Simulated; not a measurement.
All numbers below come from DFT PBE, scalar-relativistic, plane waves, PAW. All cells share a 420 eV cutoff and Γ-centred k meshes spaced at most about 0.3 Å⁻¹ (about 0.25 or finer for metals, 2π included). No spin polarisation.

Each guess is relaxed in cell and atoms at zero pressure, on a coarse mesh first where it starts far from rest and then on a converged one. The steps can't lower the symmetry of the start, but it can rise. Energies are static (0 K, no zero-point motion).

Two unrelaxed guesses for SnSeS:

A.

```cif
data_structure
_symmetry_space_group_name_H-M 'P6_3/mmc'
_symmetry_Int_Tables_number 194
_cell_length_a 4.7816
_cell_length_b 4.7816
_cell_length_c 8.1507
_cell_angle_alpha 90.000
_cell_angle_beta 90.000
_cell_angle_gamma 120.000
_cell_volume 161.39
loop_
_atom_site_label
_atom_site_type_symbol
_atom_site_symmetry_multiplicity
_atom_site_Wyckoff_symbol
_atom_site_fract_x
_atom_site_fract_y
_atom_site_fract_z
_atom_site_occupancy
Sn1 Sn 2 a 0.00000 0.00000 0.00000 1
Se1 Se 2 d 0.33333 0.66667 0.75000 1
S1 S 2 c 0.33333 0.66667 0.25000 1
```

B.

```cif
data_structure
_symmetry_space_group_name_H-M 'P-6m2'
_symmetry_Int_Tables_number 187
_cell_length_a 4.6239
_cell_length_b 4.6239
_cell_length_c 4.9594
_cell_angle_alpha 90.000
_cell_angle_beta 90.000
_cell_angle_gamma 120.000
_cell_volume 91.83
loop_
_atom_site_label
_atom_site_type_symbol
_atom_site_symmetry_multiplicity
_atom_site_Wyckoff_symbol
_atom_site_fract_x
_atom_site_fract_y
_atom_site_fract_z
_atom_site_occupancy
Sn1 Sn 1 b 0.00000 0.00000 0.50000 1
Se1 Se 1 a 0.00000 0.00000 0.00000 1
S1 S 1 d 0.33333 0.66667 0.50000 1
```

Problem. Where do they end, and which end is lower?

Solution. B ends lower, by 17 meV/atom. A: P6_3/mmc at 26.9 Å³/atom → P6_3/mmc at 23.3 Å³/atom; B: P-6m2 at 30.6 Å³/atom → P-6m2 at 31.9 Å³/atom. Counting S or Se atoms around Sn (for each partner element, those within 1.25 times its shortest distance or 1.15 times the sum of covalent radii, where it is the nearest in units of that sum or under 1.3; the shortest distance is added where it is long for a bond), the end of A has Sn 6 from 3.3 Å and the end of B has Sn 5. End of A. Conventional cell: a = 4.658 Å, c = 7.426 Å. Sn is surrounded by 6 S at 3.27 Å, 6 Se at 3.27 Å and 2 Sn at 3.71 Å; Se has 3 S at 2.69 Å and 6 Sn at 3.27 Å; S is surrounded by 3 Se at 2.69 Å and 6 Sn at 3.27 Å. End of B. Conventional cell: a = 4.582 Å, c = 5.263 Å. Around Sn lie 2 Se at 2.63 Å and 3 S at 2.65 Å; around Se lie 2 Sn at 2.63 Å; around S lie 3 Sn at 2.65 Å.

Cells without such a test can be saddle points. Shaken at random and relaxed again, the end of B falls into a cell with space group Amm2 (No. 38), 0.49 eV/atom lower, so it is a saddle point or a shallow minimum. Neither end is the lowest form computed: that has space group P3m1 (No. 156), is reached from a Materials Project cell and lies 0.55 eV/atom below the better end. Even the lowest of the cells shown lies +0.20 eV/atom against the elements. For metals, differences of a few meV/atom aren't resolved. Some types were kept out of the candidates beforehand, so the set may lack a known form.
